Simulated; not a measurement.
# CsBrF$_{6}$ (R-3)

The calculation used DFT PBE, scalar-relativistic, plane waves, PAW.

Plane waves to 420 eV, a k mesh through Γ of 6×6×6 on the computed 8-atom cell and Gaussian smearing (0.02 eV); no spin polarisation.

The structure is relaxed at this level of theory with its symmetry kept. Whether it is the stable form of this composition wasn't checked.

```xyz
8
Lattice="4.1266 2.3825 2.7623 -4.1266 2.3825 2.7623 0.0000 -4.7649 2.7623" Properties=species:S:1:pos:R:3 pbc="T T T"
Cs    0.0000    0.0000    4.1434
Br    0.0000    0.0000    0.0000
F    -2.8541   -1.5186    4.4082
F     2.7422   -1.7124    4.4082
F     0.1119    3.2310    4.4082
F     2.8541    1.5186    3.8787
F    -2.7422    1.7124    3.8787
F    -0.1119   -3.2310    3.8787
```

(1) Formation energy from the elements' standard states (Br, Hg as crystals; uncorrected)?

(2) Kohn–Sham band gap?

(3) Löwdin character of the top 1 eV of the valence band?

(4) Löwdin character of the lowest 1 eV of the conduction band?

(5) Bader charges (e)?

Spin-orbit coupling is left out, which matters for the bands of heavy elements.

Answers

(1) -1.540 eV/atom.

(2) 4.03 eV.

(3) F 2p 82 %, Br 4s 16 %.

(4) Br 4p 51 %, F 2p 44 %.

(5) Cs (1 in the cell) 0.96, Br (1 in the cell) 2.30, F (6 in the cell) -0.54.

Cost: 1 run of about 1.8 core-minutes, on Arm Neoverse V2 (shared hosts).